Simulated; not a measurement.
## AlGaN$_{2}$: comparing deformations

Method: DFT LDA, scalar-relativistic, plane waves, PAW. The runs took a 420 eV cutoff, a Γ-centred 8×8×6 mesh and Gaussian smearing (0.05 eV). No spin polarisation. Energies are free energies at this smearing, counted from the undisturbed cell; pressure is positive in compression.

Reference structure (relaxed at this level; it needn't be the usual structure):

```xyz
4
Lattice="3.1153 0.0000 0.0000 0.0000 3.1153 0.0000 0.0000 0.0000 4.3843" Properties=species:S:1:pos:R:3 pbc="T T T"
Al    1.5576    1.5576    2.1922
Ga    0.0000    0.0000    0.0000
N     1.5576    0.0000    3.2446
N     0.0000    1.5576    1.1397
```

The cell is strained by ε times a Voigt pattern (xx, yy, zz, yz, xz, xy; engineering shear) with fractional coordinates fixed. τ = (1/V0) dE/dε comes from the stress tensor. Of each scan, only the three points used here are listed.

```csv
pattern,ε,τ (GPa)
"(1, 1, 0, 0, 0, 0)",-0.0250,-24.89
"(1, 1, 0, 0, 0, 0)",0.0000,0.01
"(1, 1, 0, 0, 0, 0)",0.0250,21.28
"(0, 0, 1, 0, 0, 0)",-0.0250,-7.37
"(0, 0, 1, 0, 0, 0)",0.0000,0.01
"(0, 0, 1, 0, 0, 0)",0.0250,7.16
"(0, 0, 0, 0, 1, 0)",-0.0187,-4.06
"(0, 0, 0, 0, 1, 0)",0.0000,0.00
"(0, 0, 0, 0, 1, 0)",0.0187,4.06
```

Task: Which constants do the scans give, and which deformation costs least for the same size of strain tensor?

Result: The slope dτ/dε at zero (parabola through three points) is pᵀCp: (1, 1, 0, 0, 0, 0) gives C11 + C22 + 2 C12 = 923 GPa; (0, 0, 1, 0, 0, 0) gives C33 = 291 GPa; (0, 0, 0, 0, 1, 0) gives C55 = 217 GPa. The size of the strain tensor, ε:ε, is ε² times 2.0, 1.0, 0.5. Per unit of it the stiffnesses are 462, 291, 434 GPa, so (0, 0, 1, 0, 0, 0) is the softest of these: at ε:ε = (1 %)² the quadratic term costs 0.96 meV/atom against 1.53 for the stiffest. These are clamped-ion values.

Forces appear on the atoms along this scan, and letting them relax would lower the energy and soften the response.

Timing: 42 of the runs behind this (LDA single point; inputs of 4 atoms) took 1.2 to 11 s of wall time each (median 1.6 s), on 1 to 2 threads of Intel Xeon Platinum 8375C (Ice Lake) or Intel Xeon Platinum 8488C (Sapphire Rapids). Launch command of the longest: `dft run input.yaml --threads 1 --pin off --max-ram 2560MiB --backend cpu --events-out ev --progress --plain --runs-dir out`. The hosts were shared, and the program was a development build.
